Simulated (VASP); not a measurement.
# AlP (F-43m) in VASP: further runs, part 2 of 2

VASP 6.6.1. The steps go on from the part before.

## 3. EvGW0 quasiparticle levels, PBE

Contents of POSCAR:

```
AlP
1.0
    0.0000000000      2.7255000000      2.7255000000
    2.7255000000      0.0000000000      2.7255000000
    2.7255000000      2.7255000000      0.0000000000
P Al
1 1
Direct
    0.7500000000      0.7500000000      0.7500000000
    0.0000000000      0.0000000000      0.0000000000
```

Contents of INCAR.step1:

```
  PREC = Accurate
  ENCUT = 450
  EDIFF = 1E-8
  ISMEAR = 0
  SIGMA = 0.01
  LREAL = F
  LASPH = T
  NELM = 60
  ALGO = Normal
  LWAVE = T
  LCHARG = F
  GGA = PE
```

Contents of INCAR.step2:

```
  PREC = Accurate
  ENCUT = 450
  EDIFF = 1E-8
  ISMEAR = 0
  SIGMA = 0.01
  LREAL = F
  LASPH = T
  NELM = 1
  ALGO = Exact
  LWAVE = T
  LCHARG = F
  GGA = PE
  NBANDS = 102
  LOPTICS = T
  ISTART = 1
```

Contents of INCAR.step3:

```
  PREC = Accurate
  ENCUT = 450
  EDIFF = 1E-8
  ISMEAR = 0
  SIGMA = 0.01
  LREAL = F
  LASPH = T
  ALGO = EVGW0
  LWAVE = F
  LCHARG = F
  GGA = PE
  NELMGW = 4
  NBANDS = 102
  ENCUTGW = 150
  NOMEGA = 48
  PRECFOCK = Fast
  ISTART = 1
  NBANDSGW = 12
```

Contents of KPOINTS:

```
regular mesh
0
Gamma
  4 4 4
```

Potentials or basis: VASP PAW PBE potentials, release 64 (P_GW, Al_GW).

On the command line:

```
> cat potpaw_PBE.64/P_GW/POTCAR potpaw_PBE.64/Al_GW/POTCAR > POTCAR
> cp INCAR.step1 INCAR
> mpirun -np 1 vasp_std > vasp.out
> cp INCAR.step2 INCAR
> mpirun -np 1 vasp_std > vasp.out
> cp INCAR.step3 INCAR
> mpirun -np 1 vasp_std > vasp.out
```

OUTCAR:

```text
PREC = Accurate
   ENCUT = 450
   EDIFF = 1E-8
   ISMEAR = 0
   LREAL = F
   LASPH = T
   GGA = PE
   NELMGW = 4
   ENCUTGW = 150
   PRECFOCK = Fast
   ISTART = 1

 ion  position               nearest neighbor table
   1  0.750  0.750  0.750-   2 2.36   2 2.36   2 2.36   2 2.36
   2  0.000  0.000  0.000-   1 2.36   1 2.36   1 2.36   1 2.36

  LATTYP: Found a face centered cubic cell.
 ALAT       =     5.4510000000

  Lattice vectors:

 A1 = (   0.0000000000,   2.7255000000,   2.7255000000)
 A2 = (   2.7255000000,   0.0000000000,   2.7255000000)
 A3 = (   2.7255000000,   2.7255000000,   0.0000000000)

Analysis of symmetry for initial positions (statically):
=====================================================================
 Subroutine PRICEL returns:
 Original cell was already a primitive cell.

 Routine SETGRP: Setting up the symmetry group for a
 face centered cubic supercell.

 Subroutine GETGRP returns: Found 24 space group operations
 (whereof 24 operations were pure point group operations)
 out of a pool of 48 trial point group operations.

The static configuration has the point symmetry T_d .

Analysis of symmetry for dynamics (positions and initial velocities):
=====================================================================
 Subroutine PRICEL returns:
 Original cell was already a primitive cell.

 Routine SETGRP: Setting up the symmetry group for a
 face centered cubic supercell.

 Subroutine GETGRP returns: Found 24 space group operations
 (whereof 24 operations were pure point group operations)
 out of a pool of 48 trial point group operations.

The dynamic configuration has the point symmetry T_d .

 Subroutine INISYM returns: Found 24 space group operations
 (whereof 24 operations are pure point group operations),
 and found     1 'primitive' translations

----------------------------------------------------------------------------------------

                                     Primitive cell

  volume of cell :      40.4919

  direct lattice vectors                    reciprocal lattice vectors
     0.000000000  2.725500000  2.725500000    -0.183452578  0.183452578  0.183452578
     2.725500000  0.000000000  2.725500000     0.183452578 -0.183452578  0.183452578
     2.725500000  2.725500000  0.000000000     0.183452578  0.183452578 -0.183452578

  length of vectors
     3.854439064  3.854439064  3.854439064     0.317749185  0.317749185  0.317749185

  position of ions in fractional coordinates (direct lattice)
     0.750000000  0.750000000  0.750000000
     0.000000000  0.000000000  0.000000000

  ion indices of the primitive-cell ions
   primitive index   ion index
                 1           1
                 2           2

----------------------------------------------------------------------------------------

 KPOINTS: regular mesh

Automatic generation of k-mesh.
 Grid dimensions read from file:
 generate k-points for:    4    4    4

 Generating k-lattice:

  Cartesian coordinates                     Fractional coordinates (reciprocal lattice)
    -0.045863144  0.045863144  0.045863144     0.250000000  0.000000000  0.000000000
     0.045863144 -0.045863144  0.045863144     0.000000000  0.250000000  0.000000000
     0.045863144  0.045863144 -0.045863144     0.000000000  0.000000000  0.250000000

  Length of vectors
     0.079437296  0.079437296  0.079437296

  Shift w.r.t. Gamma in fractional coordinates (k-lattice)
     0.000000000  0.000000000  0.000000000

 Subroutine IBZKPT returns following result:
 ===========================================

 Found      8 irreducible k-points:

 Following reciprocal coordinates:
            Coordinates               Weight
  0.000000  0.000000  0.000000      1.000000
  0.250000  0.000000  0.000000      8.000000
  0.500000  0.000000  0.000000      4.000000
  0.250000  0.250000  0.000000      6.000000
  0.500000  0.250000  0.000000     24.000000
 -0.250000  0.250000  0.000000     12.000000
  0.500000  0.500000  0.000000      3.000000
 -0.250000  0.500000  0.250000      6.000000
   k-points           NKPTS =      8   k-points in BZ     NKDIM =     64   number of bands    NBANDS=    102
   number of dos      NEDOS =    301   number of ions     NIONS =      2
   total plane-waves  NPLWV =  21952
   dimension x,y,z NGX =    28 NGY =   28 NGZ =   28
   dimension x,y,z NGXF=    56 NGYF=   56 NGZF=   56
   ions per type =               1   1
   NGX,Y,Z   is equivalent  to a cutoff of  12.08, 12.08, 12.08 a.u.
   NGXF,Y,Z  is equivalent  to a cutoff of  24.15, 24.15, 24.15 a.u.
 SYSTEM =  unknown system
   PREC   = accura    normal or accurate (medium, high low for compatibility)
   ISTART =      1    job   : 0-new  1-cont  2-samecut
   ICHARG =      0    charge: 1-file 2-atom 10-const
   ISPIN  =      1    spin polarized calculation?
   LNONCOLLINEAR =      F non collinear calculations
   LSORBIT =      F    spin-orbit coupling
   LASPH  =      T    aspherical Exc in radial PAW
   ENCUT  =  450.0 eV  33.07 Ry    5.75 a.u.   6.67  6.67  6.67*2*pi/ulx,y,z
   NELM   =     60;   NELMIN=  2; NELMDL=  0     # of ELM steps
   EDIFF  = 0.1E-07   stopping-criterion for ELM
   LREAL  =      F    real-space projection
   EDIFFG = 0.1E-06   stopping-criterion for IOM
   NSW    =      0    number of steps for IOM
   IBRION =     -1    ionic relax: 0-MD 1-quasi-New 2-CG
   NFREE  =      0    steps in history (QN), initial steepest desc. (CG)
   ISIF   =      0    stress and relaxation
   ISYM   =      3    0-nonsym 1-usesym 2-fastsym
   POTIM  = 0.5000    time-step for ionic-motion
   TEBEG  =    0.0;   TEEND  =   0.0 temperature during run
   PSTRESS=    0.0 pullay stress
   NELECT =       8.0000    total number of electrons
   NUPDOWN=      -1.0000    fix difference up-down
   EMIN   =  10.00;   EMAX   =-10.00  energy-range for DOS
   EFERMI =   0.00;   METHOD = LEGACY
   ISMEAR =     0;   SIGMA  =   0.01  broadening in eV -4-tet -1-fermi 0-gaus
   EFERMI_NEDOS =   21; number of points for ismear=-14 and -15
   IALGO  =     38    algorithm
   IMIX   =      4    mixing-type and parameters
     AMIX     =   0.40;   BMIX     =  1.00
     AMIX_MAG =   1.60;   BMIX_MAG =  1.00
  volume/ion in A,a.u.               =      20.25       136.63
  Fermi-wavevector in a.u.,A,eV,Ry     =   0.953488  1.801831 12.369596  0.909140
  Thomas-Fermi vector in A             =   2.082148
   LORBIT       =      0    0 simple, 1 ext, 2 COOP (PROOUT), +10 PAW based schemes
   GGA     = PE    functional components
   LHFCALC =     T    Hartree Fock is set to
   PRECFOCK=fast      Normal, Fast or Accurate (Low or Medium for compatibility)
   ENCUT4O =  -1.0   cutoff for four orbital integrals eV
   NKREDX  =     1    reduce k-point grid by
   NKREDY  =     1    reduce k-point grid by
   NKREDZ  =     1    reduce k-point grid by
   AEXX    =    1.0000 exact exchange contribution
   HFSCREEN=    0.0000 screening length (either q_TF or 0.3 A-1)
   HFSCREENC=   0.0000 screening length for correlation (either q_TF or 0.3 A-1)
   ENCUTFOCK=  -1.0 apply spherical cutoff to Coloumb kernel
   IVDW    =     0    specifies the selected vdW correction
   LEPSILON=     F    determine dielectric tensor
   LRPA    =     F    only Hartree local field effects (RPA)
   LRPAFORCE           =     F    calculate RPA forces
   ENCUTGW             = 150.0    cutoff for response function in eV
   ENCUTGWSOFT         = 120.0    soft cutoff for Coulomb kernel in GW response function in eV
   ENCUTLF             =  -1.0    cutoff for local field effects
   NELMGW              =     4    number of iterations in solving QP/BSE equation
   NELMHF              =     1    number of iterations in the inner HF iteration
   NKREDLFX            =     1    NKREDLFY  =   1   NKREDLFZ  =   1
 non-spin polarized calculation
 Gauss-broadening in eV      SIGMA  =   0.01
  energy-cutoff  :      450.00
  volume of cell :       40.49
 maximum number of plane-waves:       893
 NGX is ok and might be reduce to    28
  NGX = 16; NGY = 16; NGZ = 16
   NGX = 13   NGY = 13   NGZ = 13
 maximum number of plane-waves:       176

 QP shifts <psi_nk| G(iteration)W_0 |psi_nk>: iteration 1
 for sc-GW calculations column KS-energies equals QP-energies in previous step
 and V_xc(KS)=  KS-energies - (<T + V_ion + V_H > + <T+V_H+V_ion>^1  + <V_x>^1)

 k-point   1 :       0.0000    0.0000    0.0000
  band No.  KS-energies  QP-energies   sigma(KS)   V_xc(KS)     V^pw_x(r,r')   Z            occupation Imag(sigma)

      1      -7.5965      -8.1982     -11.9778     -11.0782     -18.4236       0.6689       2.0000       1.2951
      2       3.9452       3.3210     -12.7980     -11.9767     -14.1744       0.7600       2.0000       0.0601
      3       3.9452       3.3210     -12.7980     -11.9767     -14.1744       0.7600       2.0000       0.0601
      4       3.9452       3.3210     -12.7980     -11.9767     -14.1744       0.7600       2.0000       0.0601
      5       7.2815       7.6033      -9.7261     -10.1449      -5.4558       0.7684       0.0000      -0.0959
      6       8.4862       8.8501      -9.1866      -9.6661      -4.8472       0.7590       0.0000      -0.1005
      7       8.4862       8.8501      -9.1866      -9.6661      -4.8472       0.7590       0.0000      -0.1005
      8       8.4862       8.8501      -9.1866      -9.6661      -4.8472       0.7590       0.0000      -0.1005
      9      12.7420      13.1724      -9.3698      -9.9463      -4.1671       0.7466       0.0000      -0.2069
     10      12.7420      13.1724      -9.3698      -9.9463      -4.1671       0.7466       0.0000      -0.2069
     11      14.2550      14.2585      -7.7872      -7.7918      -2.2792       0.7523       0.0000      -0.3616
     12      16.2099      16.2218      -8.0188      -8.0347      -2.0990       0.7533       0.0000      -0.6111
[... 490 lines left out ...]
      1      -5.8719      -5.8823     -12.9114       7.0244     -18.5713       0.6897       2.0000       0.8392
      2      -1.9015      -1.9096     -11.3810       9.4679     -14.6497       0.7014       2.0000       0.2185
      3      -0.1781      -0.1843     -11.3244      11.1378     -13.7234       0.7308       2.0000       0.1209
      4       0.2249       0.2192     -11.1698      11.3870     -13.3157       0.7380       2.0000       0.1025
      5       8.4392       8.4392      -9.3071      17.7463      -5.1103       0.7661       0.0000      -0.0995
      6      10.4085      10.4091     -10.0957      20.5050      -5.2120       0.7431       0.0000      -0.1487
      7      10.3581      10.3587      -9.0875      19.4464      -4.4945       0.7585       0.0000      -0.1256
      8      10.6533      10.6542      -8.9346      19.5891      -3.9022       0.7485       0.0000      -0.1711
      9      15.5504      15.5520      -9.7126      25.2652      -3.3683       0.7243       0.0000      -0.5230
     10      16.4411      16.4427     -10.5901      27.0334      -4.3037       0.7329       0.0000      -0.5539
     11      17.5427      17.5439      -9.5592      27.1035      -3.1882       0.7417       0.0000      -0.6894
     12      18.6726      18.6739     -10.2239      28.8982      -3.6447       0.7302       0.0000      -0.7584
```

What came out:

| Quantity | Value |
| --- | --- |
| Band gap on the k mesh, mean-field level | 1.55 eV, indirect (least direct gap 3.34 eV) |
| Quasiparticle gap | 2.40 eV |
| Least direct quasiparticle gap | 4.45 eV |

Quasiparticle gap after each update of the energies (eV): 2.27, 2.38, 2.40, 2.40

Caveat: the k mesh is coarse (spacing up to 0.50 Å⁻¹), so the values aren't converged; bands, screening cutoff and mesh are small and nothing is extrapolated, so the quasiparticle values aren't converged. A k mesh can miss the band edges.

## 4. Against experiment

Step 2. The gap isn't set beside the deposited one, since this odd mesh misses points on the zone boundary.
